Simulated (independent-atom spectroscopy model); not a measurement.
# Data sheet for SrAlSiH from an independent-atom model

Density 3.102 g/cm³ (from a DFT-relaxed cell); formula mass 144 g/mol; mass fractions Sr 61.0 %, Al 18.8 %, Si 19.5 %, H 0.7 %.

**Core-loss edges.** Calculated core-loss signals from Born partial cross sections, each subshell integrated from its own tabulated edge; fine structure, white lines and giant resonances are missing. Listed are K, p, d and f edges from 35 to 3200 eV; where a pair is split by more than 0.35 of the window only the lower edge is given, and overlap of windows is ignored.

Conditions: 100 keV beam, collection semi-angle 10 mrad, window 100 eV.

```tsv
edge (eV)	assignment	relative intensity	cross section (b)
72	Al L2,3	100.0	158000
99	Si L2,3	67.9	108000
134	Sr M4,5	42.1	66700
270	Sr M2,3	3.6	5710
1559	Al K	0.041	65.5
1839	Si K	0.023	37.1
1940	Sr L3	0.043	68.5
```

**Photon attenuation.** Calculated by the mixture rule from the Elam, Ravel and Sieber tables (narrow beam).

```csv
hν (keV),μ/ρ (cm²/g),half-value layer (mm),photo (%),coherent (%),incoherent (%)
3.03,1237,0.00181,99.7,0.3,0.0
5.5,256.3,0.00872,99.0,1.0,0.0
8.048,90.70,0.0246,97.9,2.0,0.1
10,49.80,0.0449,96.9,2.9,0.2
15,16.19,0.138,93.9,5.5,0.6
50,3.392,0.659,91.6,4.4,3.9
57.5,2.327,0.960,89.1,5.1,5.7
100,0.5800,3.85,70.1,7.8,22.0
150,0.2615,8.54,46.5,8.3,45.2
356,0.1048,21.3,9.4,4.0,86.6
```

**Electron mean free paths.** Computed with TPP-2M (inelastic) and free-atom Dirac partial waves (elastic, transport); the effective attenuation length for overlayers is L = λ(1 − 0.738 ω) with albedo ω = λ/(λ + λ_tr). The TPP-2M gap parameter is set to 0, which shortens the paths if the solid is an insulator. Both formulas are extrapolated above 2 keV.

TPP-2M valence count per formula unit: 10; free-electron plasmon energy 13.4 eV.

```
energy (eV)  inelastic λ (nm)  elastic (nm)  transport (nm)  albedo  attenuation length (nm)
        300              1.04         0.651            2.79   0.272                    0.831
        460              1.40         0.845            4.39   0.242                     1.15
        500              1.49         0.888            4.80   0.237                     1.23
       1000              2.51          1.38            11.2   0.183                     2.17
       1200              2.90          1.55            14.4   0.168                     2.54
       1400              3.27          1.72            17.7   0.156                     2.90
       2000              4.36          2.19            29.2   0.130                     3.94
       3120              6.27          3.00            56.3   0.100                     5.81
```

**Photoelectron survey.** Simulated survey. Each area is atoms × Dirac-Hartree-Slater cross section × dipole angular factor (unpolarised light) × TPP-2M mean free path, with flat transmission and tabulated elemental binding energies, so there are no chemical shifts. The TPP-2M gap parameter is set to 0, which shortens the paths if the solid is an insulator. Listed are full shells bound by more than 14 eV, with kinetic energy above 150 eV and area above 1 % of the strongest (a doublet is listed only if both partners pass the cuts on binding and kinetic energy, and then whole if its stronger partner passes 1 %); Auger lines and the 2s levels of N, O and F are left out, and shallow levels are bands in real solids.

Conditions: photon energy 1486.7 eV, 54.7° between source and analyser.

Peaks as binding energy (eV) (assignment, relative intensity): 20.1 (Sr 4p3/2, 13.4), 21.6 (Sr 4p1/2, 7.0), 38.9 (Sr 4s, 7.6), 72.6 (Al 2p, 13.7), 99.2 (Si 2p3/2, 13.6), 99.8 (Si 2p1/2, 6.9), 117.8 (Al 2s, 18.9), 134.2 (Sr 3d5/2, 73.4), 136.0 (Sr 3d3/2, 50.5), 149.7 (Si 2s, 23.5), 270.0 (Sr 3p3/2, 100.0), 280.3 (Sr 3p1/2, 51.2), 358.7 (Sr 3s, 40.7).
